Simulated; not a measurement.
Wanted: the native input for a run.

```
Task                : band structure
Functional          : r2SCAN
Potentials or basis : all-electron LAPW, scalar-relativistic
Cutoff              : 276 eV (chosen from the basis error)
Basis error allowed : 0.002 eV/atom
k mesh              : 9 × 6 × 6
Occupations         : fermi-dirac, width 0.05 eV
Spin                : no spin polarisation
```

The system is W.

```
W
1.0
     2.80966    0.00000    0.00000
     0.00000    4.86387    0.00000
     0.00000    0.00000    4.92370
W
4
Direct
  0.79317 0.93684 0.75000
  0.20683 0.43684 0.75000
  0.20683 0.06316 0.25000
  0.79317 0.56316 0.25000
```

This isn't the form of W at room conditions, which is bcc.

One way to write it, as run:

input.yaml

```yaml
crystal:
  lattice:
    - [2.809662, 0.0, 0.0]
    - [0.0, 4.86387, 0.0]
    - [0.0, 0.0, 4.923695]
  atoms:
    - { symbol: W, position: [0.793172, 0.936843, 0.75] }
    - { symbol: W, position: [0.206828, 0.436843, 0.75] }
    - { symbol: W, position: [0.206828, 0.063157, 0.25] }
    - { symbol: W, position: [0.793172, 0.563157, 0.25] }
kpoints:
  mp_grid: { grid: [9, 6, 6] }
  band_path:
    path:
      - [0.0, 0.0, 0.0]
      - [0.5, 0.0, 0.0]
      - [0.5, 0.5, 0.0]
      - [0.0, 0.5, 0.0]
      - [0.0, 0.0, 0.0]
      - [0.0, 0.0, 0.5]
      - [0.5, 0.0, 0.5]
      - [0.5, 0.5, 0.5]
    npoints: 6
scf:
  occupations: { method: fermi_dirac, width: 0.05 }
hamiltonian:
  xc: r2scan
  pseudopotentials: { kind: all_electron, lapw: { basis_error: 0.002 } }
output:
  forces: true
  stress: true
  eigenvalues: true
```

Potentials or basis: all-electron LAPW, scalar-relativistic.

Launch:

```console
$ dft run input.yaml --threads 2 --pin off --max-ram 8192MiB --backend cpu --events-out ev --progress --plain --runs-dir out
```

Results of the run:

```yaml
Pressure: -6.9 GPa
Largest_force: 0.150 eV/Å
Band_gap_along_the_path: none (metal or under the smearing width)
```

Caveat: spin-orbit coupling is left out, which moves the levels of the heavy elements.

It took 110 s on 2 threads of Arm Neoverse V2 (shared host), peak memory 1.2 GiB.
